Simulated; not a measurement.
Runs of the program on ZnNi. The structure is tetragonal, space group P4/mmm (No. 123). The conventional cell has a = 2.754 Å, b = 2.754 Å, c = 3.214 Å, α = 90.00°, β = 90.00°, γ = 90.00°. Zn (site symmetry 4/mmm) has 8 Ni at 2.52 Å and 4 Zn at 2.75 Å as nearest neighbours. Ni (site symmetry 4/mmm) has 8 Zn at 2.52 Å and 4 Ni at 2.75 Å as nearest neighbours.

```csv
spin,fixed moment (μB),pressure (GPa),moment (μB)
"collinear, program default start",0.0,-1.3,0.00
"collinear, ferromagnetic start",1.2,(a),1.20
"collinear, ferromagnetic start",0.5,-0.2,0.50
"collinear, ferromagnetic start",0.2,(b),0.20
"collinear, ferromagnetic start",1.0,2.9,1.00
"collinear, ferromagnetic start",0.8,1.6,0.80
"collinear, ferromagnetic start",1.5,6.8,1.50
"collinear, ferromagnetic start",2.0,13.8,2.00
```

Alike in all rows: task single point; level PBE; potentials or basis built-in PAW; cell as given; k mesh 8 × 8 × 7; cutoff (eV) 420; smearing fermi-dirac 0.05 eV.

Problem. Fill in the values left out.

Solution. (a) 4.3; (b) -1.2.

Caveats: the total moment is fixed, so each spin has its own Fermi level; the thresholds are loose for stress.

Time and hardware: 8 timed runs behind this (PBE single point; inputs of 2 atoms) took 0.94 to 2.4 s of wall time each (median 1.9 s), on 2 threads of AMD EPYC 7R13 (Zen 3). The hosts were shared, so the times are rough. The program was a development build.
